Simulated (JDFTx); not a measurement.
Crystal: SnSeS.

```
Sn Se S
1.0
     3.76020    0.00000    0.00000
    -1.88010    3.25643    0.00000
     0.00000    0.00000    6.36403
Sn Se S
1 1 1
Direct
  0.33333 0.66667 0.00765
  0.00000 0.00000 0.75771
  0.66667 0.33333 0.23464
```

The cell comes from a database or a generator and needn't be the stable form of this composition.

| Item | Value |
| --- | --- |
| Program | JDFTx 1.7.0 (patched build) |
| Task | single point |
| Functional | PBEsol |
| Potentials or basis | PseudoDojo-SR-PBEsol-0.4.1-standard with smoothed tails |
| Cutoff | 1170 eV |
| Density cutoff | 9361 eV |
| k mesh | 8 × 8 × 4 |
| Occupations | fermi-dirac, width 0.05 eV |
| Spin | no spin polarisation |

On this cell: pressure -0.5 GPa; largest force 0.081 eV/Å; band gap on the k mesh 0.92 eV, indirect (least direct gap 1.30 eV).

The same run follows on a disturbed copy (atoms moved at random, drawn with an rms of 0.05 Å):

```
Sn Se S
1.0
     3.76020    0.00000    0.00000
    -1.88010    3.25643    0.00000
     0.00000    0.00000    6.36403
Sn Se S
1 1 1
Direct
  0.32492 0.64884 0.00500
  0.00258 0.00641 0.75804
  0.65970 0.32784 0.23482
```

Question: What does the disturbed cell give?

Answer: The energy moves by +5.5 meV/atom; pressure -0.3 GPa; largest force 0.502 eV/Å; band gap on the k mesh 0.86 eV, indirect (least direct gap 1.28 eV).

Forces on the atoms (eV/Å):
```
Sn  -0.061  0.381  0.322
Se   0.001 -0.309 -0.274
S    0.060 -0.071 -0.048
```

Stress tensor (GPa, compression positive):
```
-0.91  0.00  0.16
 0.00 -0.38  0.75
 0.16  0.75  0.29
```

Caveats: spin-orbit coupling is left out, which moves the levels of the heavy elements; this functional lacks dispersion, which binds the layers, so the pressure and a relaxed spacing across them are unreliable (some runs); the empty levels aren't tightly converged (some runs).

A k mesh can miss the band edges.

Time and hardware: of two timed runs behind this (PBEsol single point; inputs of 3 atoms), the shorter took 7.4 min of wall time and the longer 27 min, on one thread of Arm Neoverse V1. Launch command: `jdftx -c 1 -i SnSeS.in -o SnSeS.out`. The hosts were shared with other jobs, which can slow a run.
